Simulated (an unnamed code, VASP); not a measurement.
Two plane-wave programs on Cr

INCAR

```
ALGO = Fast
EDIFF = 1E-6
EDIFFG = -0.005
ENCUT = 600
GGA = PS
IBRION = 2
ISIF = 3
ISMEAR = 0
LASPH = True
LCHARG = False
LREAL = False
LWAVE = False
NELM = 80
NSW = 100
PREC = Accurate
SIGMA = 0.1
```

KPOINTS

```
k-points
0
Gamma
  20 20 20
```

POSCAR

```
Cr
1.0
   -1.4076736667      1.4076736667      1.4076736667
    1.4076736667     -1.4076736667      1.4076736667
    1.4076736667      1.4076736667     -1.4076736667
Cr
1
Direct
    0.0000000000      0.0000000000      0.0000000000
```

Input for the unnamed code:

```yaml
crystal:
  lattice:
    - [-1.4076736667, 1.4076736667, 1.4076736667]
    - [1.4076736667, -1.4076736667, 1.4076736667]
    - [1.4076736667, 1.4076736667, -1.4076736667]
  atoms:
    - { symbol: Cr, position: [0.0, 0.0, 0.0] }
basis:
  ecutwfc: 420
kpoints:
  mp_grid: { grid: [20, 20, 20] }
hamiltonian:
  xc: pbesol
scf:
  occupations: { method: gaussian, width: 0.1 }
output:
  forces: true
  stress: true
  eigenvalues: true
relax:
  adjacent_minimum: "off"
  f_tol: 0.005
  max_steps: 80
  cell: { stress_tol: 0.05 }
```

Alike in both runs: task relaxation of cell and atoms; functional PBEsol; k mesh 20 × 20 × 20; occupations gaussian, width 0.1 eV; no spin polarisation.

|  | VASP | unnamed code |
| --- | --- | --- |
| version | VASP 6.6.1 | unnamed code |
| potentials or method | VASP PAW PBE potentials, release 64 (Cr_pv) | scalar-relativistic, plane waves, PAW |
| plane-wave cutoff (eV) | 600 | 420 |
| valence electrons in the cell | 12 | 14 |

The unnamed code gave:

- gap on the k mesh at the Fermi level, each at its own relaxed structure (eV): none
- relaxed volume (Å³/atom): 11.14
- relaxed cell length with the largest relative difference (Å): 2.437

Q: What did VASP give for the same quantities?

A: gap on the k mesh at the Fermi level, each at its own relaxed structure (eV): none; relaxed volume (Å³/atom): 11.12; relaxed cell length with the largest relative difference (Å): 2.435.

A gap of «none» marks a metal or a gap that the smearing closes. The two sets of potentials don't hold the same shells in valence.

Caveats: the PAW data sets were made with another functional, which shifts forces and pressure a little (VASP); the run has no spin polarisation. Spin polarisation is off, so any magnetic state and its effect on volume and gap are missing.

Time and hardware:

- unnamed code: 3.1 s of wall time on 2 threads of an Intel Xeon 6975P-C (Granite Rapids), started by `dft run input.yaml --threads 2 --pin off --max-ram 5120MiB --backend cpu --events-out ev --progress --plain --runs-dir out`.

Each time is that of a single run on a shared host, so it is rough. The unnamed code's time covers its whole relaxation, of 4 steps. The unnamed code was a development build. These times show the scale of the cost.
